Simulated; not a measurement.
What moves the pressure of TlBr?

```yaml
crystal:
  lattice:
    - [0.00000, 3.34204, 3.34204]
    - [3.34204, 0.00000, 3.34204]
    - [3.34204, 3.34204, 0.00000]
  atoms:
    - { symbol: Tl, position: [0.00000, 0.00000, 0.00000] }
    - { symbol: Br, position: [0.50000, 0.50000, 0.50000] }
```

Atoms are numbered in the order listed.

Structure from Materials Project entry mp-568560 (possibly hypothetical), not relaxed further.

Method: DFT, r2SCAN, all-electron LAPW, scalar-relativistic.

Settings: a Γ-centred 6×6×6 k mesh, Fermi–Dirac smearing of 0.02 eV, basis error target 1 meV/atom, no spin polarisation.

Spin–orbit coupling is off unless a change turns it on.

In this reference run the pressure is 0.0 GPa (positive in compression). Each change below is made alone, on the same k mesh, with fractional coordinates held unless an atom is moved; x, y and z are the Cartesian axes.

Question: Order the changes by the shift of the pressure, most negative first.
A. functional pbe
B. functional pbesol
C. no relativity
D. volume scaled by 0.98
E. functional lda
F. volume scaled by 1.02

Answer: E (-2.3 GPa), B (-1.0 GPa), F (-0.4 GPa), D (+0.4 GPa), A (+0.7 GPa), C (+1.5 GPa).

Cost: 7 timed runs behind this (inputs of 2 atoms) took 7.7 to 20 s of wall time each (median 8.4 s), on one thread (processor not recorded). The program was a development build.
